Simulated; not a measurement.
Crystal: GeSe.

```xyz
2
Lattice="0.0000 2.8085 2.8085 2.8085 0.0000 2.8085 2.8085 2.8085 0.0000" Properties=species:S:1:pos:R:3 pbc="T T T"
Se    2.8085    2.8085    2.8085
Ge    0.0000    0.0000    0.0000
```

Measurements of this composition are mostly on another form, of space group No. 62.

* Program: an electronic-structure code
* Task: relaxation of cell and atoms
* Functional: RPBE
* Dispersion: D4
* Potentials or basis: built-in PAW
* Cutoff: 420 eV (not typed: the program's choice for these potentials)
* k mesh: 8 × 8 × 8
* Occupations: fermi-dirac, width 0.05 eV
* Spin: no spin polarisation

At the start: volume 22.15 Å³/atom.

Q: How do energy, volume and symmetry change on relaxing?

A: It ends after 4 steps and the volume is 21.33 Å³/atom (-3.7 %); space group Fm-3m (No. 225, to 0.05 Å).

The path:
```tsv
step	energy change (eV)	largest force (eV/Å)	volume (Å³)
1	0.0000	0.0000	44.30
2	-0.0086	0.0000	42.97
3	-0.0091	0.0000	42.66
4	-0.0089	0.0000	42.66
```

Final structure:
```
Se Ge
1.0
     0.00000    2.77319    2.77319
     2.77319    0.00000    2.77319
     2.77319    2.77319    0.00000
Se Ge
1 1
Cartesian
  2.7732 2.7732 2.7732
  0.0000 0.0000 0.0000
```

Caveat: the plane-wave basis is chosen anew once the cell has moved, so the energies of steps on either side of that aren't comparable; the PAW data sets come from PBE, with cores solved anew for the run's functional, which leaves a small shift of forces and pressure.

Cost: the RPBE+D4 cell relaxation behind this (2 atoms in its input) took 4 s of wall time on 2 threads of Intel Xeon Platinum 8488C (Sapphire Rapids), with a peak memory of 0.41 GiB. Command: `dft run input.yaml --threads 2 --pin off --max-ram 5632MiB --backend cpu --events-out ev --progress --plain --runs-dir out`. The host was shared with other jobs. The program was a development build.
